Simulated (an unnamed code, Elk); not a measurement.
Deep levels in Se

```
Se
1.0
     4.36620    0.00000    0.00000
    -2.18310    3.78124    0.00000
     0.00000    0.00000    4.95360
Se
3
Direct
  0.22540 0.00000 0.33333
  0.00000 0.22540 0.66667
  0.77460 0.77460 0.00000
```

Atom numbers follow the list: Se1, Se2, Se3.

Conventional cell: a = 4.366 Å, b = 4.366 Å, c = 4.954 Å, α = 90.00°, β = 90.00°, γ = 120.00°. Se (atom 1) has 2 Se at 2.37 Å as nearest neighbours.

The cell is COD entry 9012501, as deposited and not checked against the literature; nothing was relaxed.

Theory: DFT, PBE, all-electron APW+lo, Dirac cores, scalar-relativistic bands in Elk 11.2.3 with local patches.

Numerical set-up: a Γ-centred 6×6×5 k mesh, Fermi–Dirac smearing of 0.0272 eV, R·Kmax = 8 on the mean sphere radius, lmax = 10, no spin polarisation; the unnamed code's LAPW agrees with Elk's plain run of this crystal within 0.15 eV in the gap (where the two part, Elk's levels and gaps are left out).

Levels are Kohn–Sham eigenvalues in eV below the valence-band top. Cores are solved by the Dirac equation on point nuclei, without Breit or QED terms; the bands are scalar-relativistic. These are initial-state values: measured binding energies are usually larger (except deep s levels of the heaviest atoms), while splittings and shifts carry over better.

Problem. List the core levels of Se1.

Solution. 1s 12496.1, 2s 1601.47, 2p1/2 1436.14, 2p3/2 1394.38, 3s 208.42, 3p1/2 151.88, 3p3/2 146.01.

Problem. What are the spin–orbit splittings of the core shells of Se1?

Solution. 2p 41.8 eV, 3p 5.9 eV.

Shifts from these values (positive: deeper below the valence-band top) under changes of the run:

| change | Se1 1s (eV) | Se1 3p3/2 (eV) |
| --- | --- | --- |
| volume scaled by 0.94 | +0.12 | +0.15 |
| volume scaled by 0.98 | +0.04 | +0.05 |
| volume scaled by 1.01 | -0.02 | -0.02 |
| volume scaled by 1.04 | -0.07 | -0.08 |
| volume scaled by 0.96 | +0.08 | +0.10 |
| volume scaled by 0.99 | +0.02 | +0.02 |
| volume scaled by 1.02 | -0.04 | -0.04 |
| volume scaled by 1.06 | -0.10 | -0.12 |

Wall-clock with 3 atoms in the input: unnamed code, 44 s, on one thread of Arm Neoverse N1 or Intel Xeon 6975P-C (Granite Rapids), where recorded. Time covers all that its run computed. Some hosts were shared, and the unnamed code was a development build.
